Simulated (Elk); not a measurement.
**Compton profiles of MoSe₂ (P6_3/mmc)**

```
CELL_PARAMETERS angstrom
3.28800 0.00000 0.00000
-1.64400 2.84749 0.00000
0.00000 0.00000 12.90000
ATOMIC_POSITIONS crystal
Mo 0.33333 0.66667 0.25000
Mo 0.66667 0.33333 0.75000
Se 0.33333 0.66667 0.62500
Se 0.66667 0.33333 0.12500
Se 0.33333 0.66667 0.87500
Se 0.66667 0.33333 0.37500
```

The conventional cell has a = 3.288 Å, b = 3.288 Å, c = 12.900 Å, α = 90.00°, β = 90.00°, γ = 120.00°. Mo (atom 1) has 6 Se at 2.49 Å as nearest neighbours. Around Se (atom 3) lie 3 Mo at 2.49 Å.

Unless marked otherwise, the numbers come from PBEsol, all-electron APW+lo in Elk 11.2.3 with local patches, scalar-relativistic. k mesh 8×8×2, Fermi-Dirac smearing of 0.027 eV, RKmax 7.5. Cell and positions are as listed in the database, not relaxed.

The momentum density of the 92 electrons in bands (cores left out) is summed up to 8 bohr⁻¹ and integrated over planes: J(p) = ∬ ρ(p) d²p⊥, in electrons a cell per bohr⁻¹, impulse approximation, no correlation correction.

Problem. What are the directional profiles (Cartesian directions)?

Solution. 

| p (bohr⁻¹) | J[x] | J[y] | J[z] |
| --- | --- | --- | --- |
| 0.00 | 29.647 | 29.231 | 29.384 |
| 0.25 | 27.964 | 28.039 | 28.147 |
| 0.50 | 24.820 | 24.878 | 24.586 |
| 0.75 | 20.051 | 19.978 | 19.823 |
| 1.00 | 14.363 | 14.391 | 14.420 |
| 1.25 | 10.136 | 10.068 | 10.200 |
| 1.50 | 7.635 | 7.727 | 7.935 |
| 1.75 | 6.402 | 6.502 | 6.513 |
| 2.00 | 5.649 | 5.580 | 5.564 |
| 2.25 | 4.919 | 4.878 | 4.862 |
| 2.50 | 4.257 | 4.298 | 4.294 |
| 2.75 | 3.804 | 3.809 | 3.814 |
| 3.00 | 3.402 | 3.397 | 3.399 |
| 3.25 | 3.018 | 3.023 | 3.026 |
| 3.50 | 2.687 | 2.687 | 2.680 |
| 3.75 | 2.393 | 2.386 | 2.387 |
| 4.00 | 2.102 | 2.103 | 2.111 |

Problem. How many electrons have |p| along the first direction under 4 bohr⁻¹, and how large is the anisotropy?

Solution. Twice the area under J[x] is 78.69 (the cutoff trims the planes, and the coarse grid in p adds an error of a per cent or so) of 92; the rest lies at higher momentum, in the tails that orthogonality to the cores and any tightly bound shells give, or beyond the cutoff. Against J[x], the largest difference is J[y] − J[x] near p = 0.00, -0.416, or -1.4 % of J(0).

Known limits: the listed cell is idealised, measured hot or off later refinements; this read-out of Elk was held against a second program or published values on a few crystals only; momentum cutoff trims the tails of tight shells.

Timing: the Elk run behind this (6 atoms in its input) needed 13 min (wall time) on 2 threads of Arm Neoverse N1. Launch command: `OMP_NUM_THREADS=2 elk`. The host was shared with other jobs.
